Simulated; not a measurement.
Level of theory: DFT PBE, scalar-relativistic, plane waves, PAW. All cells share a 420 eV cutoff and Γ-centred k meshes spaced at most about 0.3 Å⁻¹ (2π included). No spin polarisation.

Each guess is relaxed in cell and atoms at zero pressure, on a coarse mesh first where it starts far from rest and then on a converged one. The steps can't lower the symmetry of the start, but it can rise. Energies are static (0 K, no zero-point motion).

This guess for Ga2O3 isn't its lowest structure:

```cif
data_structure
_symmetry_space_group_name_H-M 'P 1'
_symmetry_Int_Tables_number 1
_cell_length_a 3.1911
_cell_length_b 3.1911
_cell_length_c 6.9951
_cell_angle_alpha 90.000
_cell_angle_beta 90.000
_cell_angle_gamma 120.000
_cell_volume 61.69
loop_
_atom_site_label
_atom_site_type_symbol
_atom_site_fract_x
_atom_site_fract_y
_atom_site_fract_z
_atom_site_occupancy
Ga1 Ga 0.00000 0.00000 0.69494 1
Ga2 Ga 0.00000 0.00000 0.30506 1
O1 O 0.33333 0.66667 0.67360 1
O2 O 0.33333 0.66667 0.32640 1
O3 O 0.00000 0.00000 0.00000 1
```

Problem. What does it relax into?

Solution. P-6m2 at 12.3 Å³/atom → P-6m2 at 15.3 Å³/atom. Conventional cell: a = 3.131 Å, c = 9.023 Å. Around Ga lie 1 O at 1.76 Å and 3 O at 1.92 Å; O on a site of symmetry 3m is surrounded by 3 Ga at 1.92 Å; O on a site of symmetry -6m2 is surrounded by 2 Ga at 1.76 Å.

```yaml
crystal:
  lattice:
    - [3.13136, 0.00000, 0.00000]
    - [-1.56568, 2.71184, 0.00000]
    - [0.00000, 0.00000, 9.02303]
  atoms:
    - { symbol: Ga, position: [0.00000, 0.00000, 0.80515] }
    - { symbol: Ga, position: [0.00000, 0.00000, 0.19485] }
    - { symbol: O, position: [0.33333, 0.66667, 0.73250] }
    - { symbol: O, position: [0.33333, 0.66667, 0.26750] }
    - { symbol: O, position: [0.00000, 0.00000, 0.00000] }
```

Problem. Compare it with the lowest Ga2O3 structure at this level.

Solution. It lies 208 meV/atom above the lowest of the 13 forms computed, a structure that the Crystallography Open Database (COD) lists. Space group C2/m (No. 12), monoclinic, a = 12.454 Å, b = 3.083 Å, c = 5.878 Å, β = 103.7°. Around Ga on its first site lie 6 O at 1.97–2.11 Å; Ga on its second site has 4 O at 1.86–1.90 Å; O on its first site has 3 Ga at 1.86–1.97 Å; O on its second site has 1 Ga at 1.90 Å and 3 Ga at 2.04–2.11 Å; 1 more site not described. That form has 11.0 Å³/atom and a gap of 2.01 eV on its mesh; the guess's end has 0.71 eV. Counting O atoms around Ga (those within 1.25 times the shortest such distance or 1.15 times the sum of covalent radii; a plus sign parts nearer from farther groups; a slash parts the counts of unlike sites), the guess's end has Ga 1+3 and the lowest form has Ga 4/6.

Weakly bound directions are ill-defined at this level, which has no dispersion term (P-6m2), and this can change margins and order among such cells. Kohn–Sham gaps at this level usually fall short of measured ones. Some types were kept out of the candidates beforehand, so the set may lack a known form.
